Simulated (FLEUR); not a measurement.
Crystal: YTe.

```
CELL_PARAMETERS angstrom
0.00000 3.04000 3.04000
3.04000 0.00000 3.04000
3.04000 3.04000 0.00000
ATOMIC_POSITIONS crystal
Te 0.00000 0.00000 0.00000
Y 0.50000 0.50000 0.50000
```

- Program: FLEUR MaX-R8.1 (later development tree)
- Task: single point
- Functional: PBE
- Potentials or basis: all-electron
- Basis: FLAPW
- Kmax: 4.1 1/bohr
- k mesh: 8 × 8 × 8
- Occupations: fermi-dirac, width 0.05 eV
- Spin: no spin polarisation
- Gmax: 12.7 1/bohr
- Muffin-tin radii: Te 2.44, Y 2.66 bohr
- lmax: Te 10, Y 11
- Local orbitals a species: Te 6, Y 5
- Max iterations: 60
- Mixing factor: 0.05
- Mixer: Anderson
- Mixer history: 15
- Density convergence: 1e-05 me/bohr^3

On this cell: largest force zero by symmetry; band gap on the k mesh none (metal or under the smearing width).

The same run follows on a disturbed copy (atoms moved at random, drawn with an rms of 0.05 Å):

```
CELL_PARAMETERS angstrom
0.00000 3.04000 3.04000
3.04000 0.00000 3.04000
3.04000 3.04000 0.00000
ATOMIC_POSITIONS crystal
Te 0.01398 0.99620 0.98413
Y 0.49002 0.49989 0.51161
```

Question: What does the disturbed cell give?

Answer: The energy (extrapolated to zero smearing) moves by +20.3 meV/atom; largest force 0.716 eV/Å; band gap on the k mesh none (metal or under the smearing width).

Forces in eV/Å, atoms in the order of the input:
```
Te   0.601  0.065 -0.382
Y   -0.601 -0.065  0.382
```

Time and hardware: of two timed runs behind this (PBE single point; inputs of 2 atoms), the shorter took 59 s of wall time and the longer 23 min, on one thread of Arm Neoverse V2. Launch command: `inpgen -f crystal.txt -profile fastHighL; fleur_MPI`. The hosts were shared, so the times are rough.
